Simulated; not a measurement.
# Rb2S: computed DOS

```
CELL_PARAMETERS angstrom
0.00000 3.88866 3.88866
3.88866 0.00000 3.88866
3.88866 3.88866 0.00000
ATOMIC_POSITIONS crystal
Rb 0.75000 0.75000 0.75000
Rb 0.25000 0.25000 0.25000
S 0.00000 0.00000 0.00000
```

The conventional cell has a = 7.777 Å, b = 7.777 Å, c = 7.777 Å, α = 90.00°, β = 90.00°, γ = 90.00°. Rb (atom 1) has 4 S at 3.37 Å as nearest neighbours. Around S (atom 3) lie 8 Rb at 3.37 Å.

The cell is the one relaxed in the Materials Project (mp-8041), not relaxed further here; entries there can be hypothetical.

These are results of an electronic-structure code, DFT, LDA, all-electron LAPW, scalar-relativistic, not measurements.

Numerical set-up: a Γ-centred 6×6×6 k mesh, Fermi–Dirac smearing of 0.03 eV, basis error target 1 meV/atom, no spin polarisation.

States per eV and cell, averaged over 0.4 eV, from -1.1 to 3.9 eV, with energies (bin centres) from the valence-band top; empty bins are left out. The partial columns, the largest 4 alone, are projections on Löwdin-orthogonalised atomic shells (those that the program's projection atoms carry: the occupied ones and, for some elements, an empty d or f shell; other empty shells have no column), summed over atoms of an element. Weights on diffuse s and p shells depend on that basis and aren't pure angular character.

```tsv
E (eV)	total	S 3p	Rb 5s	Rb 4p	S 3s
-1.0	0.01	0.01	0.00	0.00	0.00
-0.6	4.99	3.90	0.88	0.06	0.03
-0.2	10.00	9.29	0.23	0.14	0.00
1.8	0.01	0.00	0.01	0.00	0.00
2.2	0.12	0.01	0.08	0.00	0.02
2.6	0.25	0.04	0.16	0.00	0.03
3.0	1.22	0.10	0.38	0.01	0.05
3.4	3.26	0.30	1.12	0.03	0.07
3.8	0.13	0.02	0.06	0.00	0.00
```

Problem. Which of the resolved shells contributes most in the top eV of the valence band?

Solution. S 3p, with 88 % of all states there; Rb 5s follows with 7 %.

Timing: the run behind this (3 atoms in its input) took 12 s of wall time on one thread (processor not recorded). The program was a development build.
